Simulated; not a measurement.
# Calculated ¹⁷O NMR of the central transition for SrTa2O6

Cell: an entry of the Crystallography Open Database (COD) whose atoms were relaxed with PBE, the cell held.

Space group Pnma (No. 62); a = 11.0130, b = 7.6320, c = 5.6210 Å.

```
site  Wyckoff  site symmetry       x       y       z
  Sr       4c            .m.  0.9611  0.2500  0.4609
  Ta       8d              1  0.1428  0.0043  0.0369
 O13       4c            .m.  0.3524  0.2500  0.4672
 O17       8d              1  0.2120  0.5515  0.3626
 O25       8d              1  0.9749  0.5357  0.2194
 O33       4c            .m.  0.3704  0.7500  0.6443
```

One atom of each set is listed.

Level of theory: DFT, PBE, plane waves and PAW, scalar-relativistic, 420 eV cutoff, Γ-centred 2×3×4 k-points, Fermi–Dirac smearing 0.02 eV.

¹⁷O has I = 5/2 and Q = -25.58 mb (Pyykkö 2018); at 16.4 T its Larmor frequency is ν₀ = 94.7 MHz. Only the quadrupole interaction is simulated: positions count from each site's isotropic chemical shift, and J coupling is left out, as are shift anisotropy and dipolar coupling, which fast spinning averages.

The O sites: O13 (4 atoms; 2 Ta at 1.98 Å, angle 157°; also 1 Sr at 2.69 Å); O17 (8 atoms; 2 Ta at 1.91–2.03 Å, angle 138°; also 1 Sr at 2.63 Å); O25 (8 atoms; 2 Ta at 1.95–2.14 Å, angle 102°; also 2 Sr at 2.53–2.57 Å); O33 (4 atoms; 2 Ta at 1.98 Å, angle 143°; also 1 Sr at 2.57 Å).

Fitted components of the simulated spectrum:

```json
{"component": "A", "|C_Q| (MHz)": "0.771", "η": "0.76"}
{"component": "B", "|C_Q| (MHz)": "1.01", "η": "0.67"}
{"component": "C", "|C_Q| (MHz)": "1.15", "η": "0.38"}
{"component": "D", "|C_Q| (MHz)": "1.41", "η": "0.67"}
```

(1) Which site most likely gives which component?

Answers

(1) By the calculation, A is O25, B is O13, C is O33, D is O17. At O33 V_zz runs parallel to the line that joins its two neighbours (within 1°). Like point charges on the first shell alone (each adding as 1/d³) would give another order (O25 < O17 < O33 < O13): the covalent part of each bond and the atoms beyond the first shell count as well.

Without spin–orbit coupling the gradients at and beside Ta can be off by some per cent, at some sites by more.

Cost: the run behind this (36 atoms in its input) needed 2.1 min on one thread of AMD EPYC 9R45 (Zen 5). The command was `dft run input.yaml --threads 1 --pin off --max-ram 3072MiB --backend cpu --events-out ev --progress --plain --runs-dir out`. The host was shared with other jobs. The program was a development build.
